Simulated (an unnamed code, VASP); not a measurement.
## Two plane-wave programs on BeTe

INCAR

```
SYSTEM = BeTe
  PREC = Accurate
  ENCUT = 520
  EDIFF = 1E-6
  ISMEAR = 0
  SIGMA = 0.05
  LREAL = .False.
  LASPH = .True.
  NELM = 100
  ALGO = Normal
  ISIF = 2
  LWAVE = .False.
  LCHARG = .False.
  GGA = PS
  NBANDS = 26
```

The input KPOINTS:

```
regular mesh
0
Gamma
  8 8 2
  0 0 0
```

The input POSCAR:

```
BeTe
1.0
   -3.9966375506      0.0000000000      0.0000000000
   -1.9983187753     -3.4611896486      0.0000000000
    0.0000000000      0.0000000000     13.1735420000
Be Te
4 4
Direct
    0.6666666667      0.6666666667      0.2502165000
    0.6666666667      0.6666666667      0.7502165000
    0.3333333333      0.3333333333      0.0002165000
    0.3333333333      0.3333333333      0.5002165000
    0.6666666667      0.6666666667      0.4372840000
    0.6666666667      0.6666666667      0.9372840000
    0.3333333333      0.3333333333      0.1872840000
    0.3333333333      0.3333333333      0.6872840000
```

Input for the unnamed code:

```yaml
crystal:
  lattice:
    - [-3.9966375506, 0.0, 0.0]
    - [-1.9983187753, -3.4611896486, 0.0]
    - [0.0, 0.0, 13.173542]
  atoms:
    - { symbol: Be, position: [0.6666666667, 0.6666666667, 0.2502165] }
    - { symbol: Be, position: [0.6666666667, 0.6666666667, 0.7502165] }
    - { symbol: Be, position: [0.3333333333, 0.3333333333, 0.0002165] }
    - { symbol: Be, position: [0.3333333333, 0.3333333333, 0.5002165] }
    - { symbol: Te, position: [0.6666666667, 0.6666666667, 0.437284] }
    - { symbol: Te, position: [0.6666666667, 0.6666666667, 0.937284] }
    - { symbol: Te, position: [0.3333333333, 0.3333333333, 0.187284] }
    - { symbol: Te, position: [0.3333333333, 0.3333333333, 0.687284] }
basis:
  ecutwfc: 420
kpoints:
  mp_grid: { grid: [8, 8, 2] }
hamiltonian:
  xc: pbesol
scf:
  occupations: { method: gaussian, width: 0.05 }
output:
  forces: true
  stress: true
  eigenvalues: true
```

Alike in both runs: task single point; functional PBEsol; k mesh 8 × 8 × 2; occupations gaussian, width 0.05 eV; no spin polarisation.

|  | VASP | unnamed code |
| --- | --- | --- |
| version | VASP 6.6.1 | unnamed code |
| potentials or method | VASP PAW PBE potentials, release 64 (Be, Te) | scalar-relativistic, plane waves, PAW |
| plane-wave cutoff (eV) | 520 | 420 |
| valence electrons in the cell | 32 | 72 |

The unnamed code gave:

```
gap on the k mesh at the Fermi level (eV)       : 2.17
least direct gap on the mesh (eV)               : 2.67
pressure (GPa)                                  : -2.0
largest component of the traceless stress (GPa) : 0.06
rms of the force components (eV/Å)              : 0.006
```

Problem. Estimate VASP's values.

Solution. gap on the k mesh at the Fermi level (eV): 2.15; least direct gap on the mesh (eV): 2.66; pressure (GPa): -1.7; largest component of the traceless stress (GPa): 0.06; rms of the force components (eV/Å): 0.006.

Atom by atom the forces differ by 0.001 eV/Å (rms over components). The two sets of potentials don't hold the same shells in valence.

Caveats: the PAW data sets were made with another functional, which shifts forces and pressure a little (VASP); spin-orbit coupling is left out, which moves the levels of the heavy elements. A k mesh can miss the band edges.

How long it took:

|  | unnamed code | VASP |
| --- | --- | --- |
| wall time | 12 s | not given |
| run on | 2 threads | 1 core |
| processor | not recorded | Intel Xeon Platinum 8488C (Sapphire Rapids) |
| launch command | `dft run input.yaml --threads 2 --pin off --max-ram 2560MiB --backend cpu --events-out ev --progress --plain --runs-dir out` | `mpirun -np 1 vasp_std > vasp.out` |

Each time is that of a single run on a host shared with other jobs, which can slow it. A run may also have computed things that aren't shown. The unnamed code was a development build.
